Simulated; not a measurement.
## ScTe under changes of volume

One of the cells (24.776 Å³/atom); the others are scaled copies at fixed shape and fractional positions:

```
CELL_PARAMETERS angstrom
4.12200 0.00000 0.00000
-2.06100 3.56976 0.00000
0.00000 0.00000 6.73500
ATOMIC_POSITIONS crystal
Te 0.66667 0.33333 0.75000
Te 0.33333 0.66667 0.25000
Sc 0.00000 0.00000 0.50000
Sc 0.00000 0.00000 0.00000
```

- Program: an electronic-structure code
- Functional: PBE
- Potentials or basis: built-in PAW
- Cutoff: 420 eV (not typed: the program's choice for these potentials)
- k mesh: 8 × 8 × 4
- Occupations: fermi-dirac, width 0.05 eV
- Spin: no spin polarisation

```csv
volume (Å³/atom),energy over the lowest point (meV/atom),pressure (GPa)
23.289,?,?
23.785,36.91,6.3
24.280,20.31,4.5
24.776,8.97,2.9
25.271,2.35,1.5
25.767,0.00,0.2
26.262,1.50,-1.0
```

Q: What does the run at 23.289 Å³/atom give?

A: Energy over the lowest point 59.31 meV/atom; pressure 8.3 GPa.

Worked out: A Birch-Murnaghan fit of order 3 (a polynomial in V^(-2/3)) to the other rows has its minimum at 25.81 Å³/atom with B0 = V·E''(V) = 64 GPa and B' = 4.4 at fixed shape and positions, which overstates the stiffness. It gives 59.38 meV/atom at 23.289 Å³/atom, against the run's 59.31, and -dE/dV = 8.3 GPa, against 8.3.

Energies are extrapolated to zero smearing.

Cost: 7 timed runs behind this (PBE single point; inputs of 4 atoms) took 2.6 to 3.7 s of wall time each (median 3.1 s), on 2 threads of Arm Neoverse V2. Launch command: `dft run input.yaml --threads 2 --pin off --max-ram 5120MiB --backend cpu --events-out ev --progress --plain --runs-dir out`. The hosts were shared with other jobs. The program was a development build.
